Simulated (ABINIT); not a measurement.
A run of ABINIT 10.8.3 (patched build) is set up as follows.

The input run.abi:

```
# Pseudopotentials
pp_dirpath "./"
pseudos "Se.upf, Ti.upf"

# Structure
acell 3*1.0
rprim
     6.6820715767     0.0000000000     0.0000000000
    -3.3410357883     5.7868437353     0.0000000000
     0.0000000000     0.0000000000    11.3459156523
ntypat 2
znucl 34 22
natom 3
typat 1 1 2
chkprim 0
chksymtnons 0
tolsym 1.0e-6
xred
            2/3            1/3   0.7448000000
            1/3            2/3   0.2552000000
            0.0            0.0            0.0

# Plane-wave basis
ecut 1170.089609 eV
ecutsm 0.5

# k points
kptopt 1
ngkpt 7 7 4
nshiftk 1
shiftk 0.0 0.0 0.0

# Exchange and correlation
ixc -116133

# Bands and occupations
nband 27
occopt 3
tsmear 0.05 eV

# SCF cycle
nstep 80
tolvrs 1.0e-12

# Output
iomode 3
prteig 0
prtebands 0
prtwf 0
prtden 0

# Relaxation
ionmov 2
optcell 2
ntime 50
tolmxf 2.0e-5
dilatmx 1.08
```

Potentials or basis: PseudoDojo NC SR PBEsol v0.4.1 standard.

The run is started by

```console
$ mpirun --bind-to none -np 4 abinit run.abi > log 2>&1
```

Problem. What does it give for the relaxed cell?

Solution. a = 3.475 Å, b = 3.475 Å, c = 5.919 Å, α = 90.00°, β = 90.00°, γ = 120.00°.

Problem. What does it give for the space group after relaxing (to 0.05 Å)?

Solution. P-3m1 (No. 164).

Problem. What does it give for the relaxed volume?

Solution. 20.63 Å³/atom.

The path:
```csv
step,energy change (eV),largest force (eV/Å),pressure (GPa),volume (Å³)
1,0.0000,0.0887,-2.39,65.01
2,-0.0069,0.0149,-1.77,64.54
3,-0.0163,0.1864,0.12,63.13
4,-0.0173,0.1702,0.14,63.05
5,-0.0202,0.0287,-0.06,62.71
6,-0.0203,0.0283,-0.07,62.72
7,-0.0212,0.0160,-0.23,62.53
8,-0.0217,0.0056,-0.19,62.22
9,-0.0218,0.0009,-0.06,61.95
10,-0.0219,0.0006,-0.01,61.90
11,-0.0219,0.0000,0.00,61.90
```

Caveat: this functional lacks dispersion, which binds the layers, so the pressure and a relaxed spacing across them are unreliable.

Timing: the PBEsol cell relaxation behind this (3 atoms in its input) took 9.8 min of wall time on 4 MPI ranks of Arm Neoverse V2. The host was shared with other jobs, which can slow a run.
